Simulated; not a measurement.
Here is a calculation.

input.yaml

```yaml
crystal:
  lattice:
    - [-2.0366277325, 2.0366277325, 5.4956000884]
    - [2.0366277325, -2.0366277325, 5.4956000884]
    - [2.0366277325, 2.0366277325, -5.4956000884]
  atoms:
    - { symbol: Sr, position: [0.0, 0.0, 0.0] }
    - { symbol: As, position: [0.35472677, 0.35472677, 0.0] }
    - { symbol: As, position: [0.64527323, 0.64527323, 0.0] }
    - { symbol: Ni, position: [0.25, 0.75, 0.5], spin: 1.0 }
    - { symbol: Ni, position: [0.75, 0.25, 0.5], spin: 1.0 }
hamiltonian:
  xc: pbe
  pseudopotentials: { kind: paw }
magnetization:
  spin_polarized: true
  initial_magnetization: 2.0
  spin_locking: { lock_magnetization: hard }
kpoints:
  mp_grid: { grid: [8, 8, 8] }
scf:
  occupations: { method: fermi_dirac, width: 0.05 }
  lower_state_search: "off"
output:
  forces: true
  stress: true
  eigenvalues: true
```

Potentials or basis: built-in PAW.

The run is started by

```sh
$ dft run input.yaml --threads 2 --pin off --max-ram 5632MiB --backend cpu --events-out ev --progress --plain --runs-dir out
```

Question: Predict the largest force.

Answer: 0.666 eV/Å.

Question: Predict the pressure.

Answer: 3.6 GPa.

Stress tensor (GPa, compression positive):
```
3.48 0.00 0.00
0.00 3.48 0.00
0.00 0.00 3.96
```

Caveat: the total moment is fixed, so each spin has its own Fermi level; the thresholds are loose for stress.

The PBE single point behind this (5 atoms in its input) took 35 s on 2 threads of Arm Neoverse N1, with a peak memory of 0.63 GiB. The host was shared, so the time is rough. The program was a development build.
